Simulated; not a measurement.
Input and command of a calculation (plane waves; scalar-relativistic PAW potentials unless the input names others):

```yaml
crystal:
  lattice:
    - [4.6222093067, 0.0, 0.0]
    - [0.0, 4.2697016003, 0.0]
    - [0.0, 0.0, 7.798384]
  atoms:
    - { symbol: NAx, position: [0.25, 0.5, 0.275031] }
    - { symbol: Na, position: [0.75, 0.5, 0.724969] }
    - { symbol: I, position: [0.25, 0.0, 0.742427] }
    - { symbol: I, position: [0.75, 0.0, 0.257573] }
basis:
  ecutwfc: 420
kpoints:
  mp_grid: { grid: [6, 6, 4] }
hamiltonian:
  xc: pbe
scf:
  occupations: { method: gaussian, width: 0.02 }
  max_iter: 60
output:
  forces: true
  eigenvalues: true
  stress: true
relax:
  adjacent_minimum: "off"
  f_tol: 0.01
  max_steps: 80
  cell: { stress_tol: 0.05 }
```

```bash
dft run input.yaml --threads 1 --pin off --max-ram 2560MiB --backend cpu --events-out ev --progress --plain --runs-dir out
```

Q: What is wrong with this input?

A: The program refuses it, because of an unknown element (crystal.atoms[0].symbol: "Na" → "NAx"). With the sound run's settings it is accepted.

Abridged log:
```
Error: YAML parse error: error: line 7 column 17: `NAx` is not an element symbol (H … Og, case-exact)
 --> <input>:7:17
  |
5 |     - [0.0, 0.0, 7.798384]
6 |   atoms:
7 |     - { symbol: NAx, position: [0.25, 0.5, 0.275031] }
  |                 ^ `NAx` is not an element symbol (H … Og, case-exact)
8 |     - { symbol: Na, position: [0.75, 0.5, 0.724969] }
9 |     - { symbol: I, position: [0.25, 0.0, 0.742427] }
  |
```